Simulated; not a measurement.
Input and command of a plane-wave DFT calculation:

```yaml
crystal:
  lattice:
    - [0.0, 2.8405, 2.8405]
    - [2.8405, 0.0, 2.8405]
    - [2.8405, 2.8405, 0.0]
  atoms:
    - { symbol: Sn, position: [0.0, 0.0, 0.0] }
    - { symbol: As, position: [0.5, 0.5, 0.5] }
basis:
  ecutwfc: 420
kpoints:
  mp_grid: { grid: [12, 12, 12] }
hamiltonian:
  xc: pbesol
scf:
  occupations: { method: gaussian, width: 0.1 }
output:
  forces: true
  stress: true
  eigenvalues: true
relax:
  adjacent_minimum: "off"
  f_tol: 0.005
  max_steps: 80
  cell: { stress_tol: 0.05 }
```

```bash
dft run input.yaml --threads 1 --pin off --max-ram 2560MiB --backend cpu --events-out ev --progress --plain --runs-dir out
```

Processor: Oxide Virtual Turin-like Processor (Zen 5), 1 thread, on a host shared with other jobs.

Question: How long does it run, and how much memory does it take?

Answer: About 6.1 s on 1 thread of Oxide Virtual Turin-like Processor (Zen 5) (shared host), peak memory 0.41 GiB. It solves 19 bands at 72 k points (the mesh reduced by the symmetry that the task leaves, which can be less than the crystal's) with about 941 plane waves (on the last cell), in 19 SCF iterations over 4 ionic steps.
